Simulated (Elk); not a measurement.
Where the states of YN lie

```cif
data_structure
_symmetry_space_group_name_H-M 'F-43m'
_symmetry_Int_Tables_number 216
_cell_length_a 5.2960
_cell_length_b 5.2960
_cell_length_c 5.2960
_cell_angle_alpha 90.000
_cell_angle_beta 90.000
_cell_angle_gamma 90.000
_cell_volume 148.54
loop_
_atom_site_label
_atom_site_type_symbol
_atom_site_symmetry_multiplicity
_atom_site_Wyckoff_symbol
_atom_site_fract_x
_atom_site_fract_y
_atom_site_fract_z
_atom_site_occupancy
Y1 Y 4 a 0.00000 0.00000 0.00000 1
N1 N 4 d 0.25000 0.25000 0.75000 1
```

The runs use the primitive cell with vectors (0.000, 2.648, 2.648), (2.648, 0.000, 2.648), (2.648, 2.648, 0.000) Å, to which the k mesh refers.

The cell is the one relaxed in the Materials Project (mp-13099), not relaxed further here; entries there can be hypothetical.

Theory: DFT, PBE, all-electron APW+lo, Dirac cores, scalar-relativistic bands (Elk 11.2.3 with local patches).

Numerical set-up: a Γ-centred 9×9×9 k mesh, Fermi–Dirac smearing of 0.0272 eV, R·Kmax = 8 on the mean sphere radius, lmax = 10, no spin polarisation; no run of a second program bears this one out, and levels, gaps and moments can depend on Elk's basis and start.

States per eV and cell, averaged over 0.4 eV, from -2.9 to 3.9 eV, with energies (bin centres) from the valence-band top; empty bins are left out. The partial columns, the largest 4 alone, are parts inside the muffin-tin spheres by angular momentum, or the part between the spheres (interstitial), summed over atoms of an element.

```
E (eV)  total  interstitial   N p   Y d   Y p
  -2.8   0.03          0.01  0.01  0.00  0.00
  -2.4   0.65          0.34  0.22  0.06  0.00
  -2.0   2.06          1.05  0.72  0.19  0.03
  -1.6   2.23          1.10  0.82  0.18  0.06
  -1.2   3.14          1.28  1.38  0.37  0.06
  -0.9   3.93          1.54  1.82  0.43  0.09
  -0.5   2.44          0.90  1.23  0.21  0.08
  -0.1   1.06          0.37  0.56  0.07  0.04
   0.3   0.03          0.01  0.01  0.00  0.00
   2.2   0.51          0.33  0.01  0.13  0.02
   2.6   1.03          0.65  0.05  0.27  0.04
   3.0   0.94          0.57  0.08  0.24  0.02
   3.4   1.01          0.59  0.11  0.25  0.02
   3.8   1.04          0.60  0.15  0.23  0.02
```

(1) Which of the resolved shells contributes most in the top eV of the valence band?

## Answers

(1) N p, with 49 % of all states there; Y d follows with 10 %.

The Elk run behind this (2 atoms in its input) took 2.1 min on one thread (processor not recorded).
